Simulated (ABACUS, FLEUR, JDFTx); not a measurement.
## PBE bulk modulus of 10 crystals in 3 set-ups

The same calculation (PBE, Γ-centred k mesh with a spacing near 0.25 Å⁻¹, Fermi-Dirac smearing of 0.05 eV, no spin-orbit coupling) was run on each cell with:

- A: FLEUR, all-electron
- B: JDFTx, PseudoDojo-SR-PBE-0.5-standard, cutoffs 789 to 1197 eV
- C: ABACUS, PseudoDojo NC SR 0.4.1 PBE standard, cutoffs 789 to 1211 eV

Moduli come from Birch-Murnaghan fits over scaled cells with fixed shape and fractions, which off cubic symmetry can lie above the relaxed values. Among the elements in a form other than the usual one at room conditions: C. Spin polarisation and spin-orbit coupling are off unless named.

| crystal | A (GPa) | B (GPa) | C (GPa) |
| --- | --- | --- | --- |
| NaI (Fm-3m) | 15.12 | 15.10 | 15.09 |
| LiF (Fm-3m) | 66.55 | 67.13 | 67.46 |
| GaP (F-43m) | 76.84 | 76.75 | 76.76 |
| Zr (P6_3/mmc, 2 atoms) | 94.42 | 94.45 | 94.47 |
| Hf (P6_3/mmc, 2 atoms) | 106.55 | 108.15 | 108.17 |
| SiC (F-43m) | 212.22 | 211.65 | 211.65 |
| HfC (Fm-3m) | 233.65 | 236.78 | 236.79 |
| ZrB2 (P6/mmm, 3 atoms) | 239.07 | 238.65 | 238.62 |
| Os (P6_3/mmc, 2 atoms) | 397.53 | 398.19 | 398.21 |
| C (P6_3/mmc, 4 atoms) | 433.89 | 433.04 | 433.04 |

Against the all-electron result, the mean absolute deviation is B 0.48, C 0.54 %. The largest single deviation is +1.52 %, for Hf in C. The figures use the values as printed. The all-electron reference has errors of its own basis, so a deviation may be partly its. Meshes of this size aren't converged for metals, which the comparison doesn't need. The functional is the same throughout, so these differences measure potentials, basis sets and numerical settings.

The moduli follow the density and directionality of bonding electrons. NaI is softest because large, singly charged ions attract weakly over long distances, and the smaller ions of LiF stiffen the same structure. Shorter, stronger covalent bonds likewise put SiC far above GaP, while the value for carbon fits a tetrahedral, diamond-like network, not layered graphite. Among the metals, Os far exceeds Zr and Hf because its d band is filled through most of the bonding states, whereas the group 4 metals have few d electrons. Carbon p–metal d bonding accounts for much of the stiffening from Hf to HfC.

The two pseudopotential set-ups nearly coincide for Hf and HfC, yet both lie above the all-electron values. This suggests a shared origin in the Hf potentials, probably the treatment of the filled f shell, rather than in either plane-wave code. LiF differs: B and C also separate visibly there, so a common potential error alone can't explain its deviations. None of these offsets alters the stiffness order.

Cost: 10 of the runs behind this (PBE equation of state; inputs of 2 to 4 atoms) needed 15 s to 2.6 min of wall time each (median 48 s), on 4 MPI ranks of various AMD EPYC and Intel Xeon processors. Launch command: `OMP_NUM_THREADS=1 mpirun -np 4 abacus > log`. The hosts were shared with other jobs.
